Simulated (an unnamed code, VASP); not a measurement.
# Two plane-wave programs on ZrS

```
Zr S
1.0
     0.00000    2.62500    2.62500
     2.62500    0.00000    2.62500
     2.62500    2.62500    0.00000
Zr S
1 1
Direct
  0.00000 0.00000 0.00000
  0.50000 0.50000 0.50000
```

Alike in both runs: task relaxation of cell and atoms; functional RPBE; k mesh 9 × 9 × 9; occupations fermi-dirac, width 0.05 eV; no spin polarisation.

```csv
,VASP,unnamed code
version,VASP 6.6.1,unnamed code
potentials or method,"VASP PAW PBE potentials, release 64 (Zr_sv, S)",unnamed-code PAW
plane-wave cutoff (eV),600,420
valence electrons in the cell,18,18
```

VASP gave:

```
gap on the k mesh at the Fermi level, each at its own relaxed structure (eV) : none
relaxed volume (Å³/atom)                                                     : 18.20
relaxed cell length with the largest relative difference (Å)                 : 3.720
```

Question: What did the unnamed code give for the same quantities?

Answer: gap on the k mesh at the Fermi level, each at its own relaxed structure (eV): none; relaxed volume (Å³/atom): 18.21; relaxed cell length with the largest relative difference (Å): 3.721.

A gap of «none» marks a metal or a gap that the smearing closes.

Caveats: the bands computed are all filled at some k points, so no gap is given (VASP); the PAW data sets were made with another functional, which shifts forces and pressure a little (VASP); the plane-wave basis is chosen anew once the cell has moved, so the energies of steps on either side of that aren't comparable (unnamed code); the PAW data sets come from PBE, with cores solved anew for the run's functional, which leaves a small shift of forces and pressure (unnamed code). Zero-point motion and thermal expansion aren't in these numbers. RPBE and its kin give volumes clearly too large for solids.

Cost of the runs:

- unnamed code: 4.5 s of wall time on 2 threads of an Arm Neoverse V1, started by `dft run input.yaml --threads 2 --pin off --max-ram 5632MiB --backend cpu --events-out ev --progress --plain --runs-dir out`.

Each time is that of a single run on a host shared with other jobs, which can slow it. The unnamed code's time covers its whole relaxation, of 4 steps. The unnamed code was a development build.
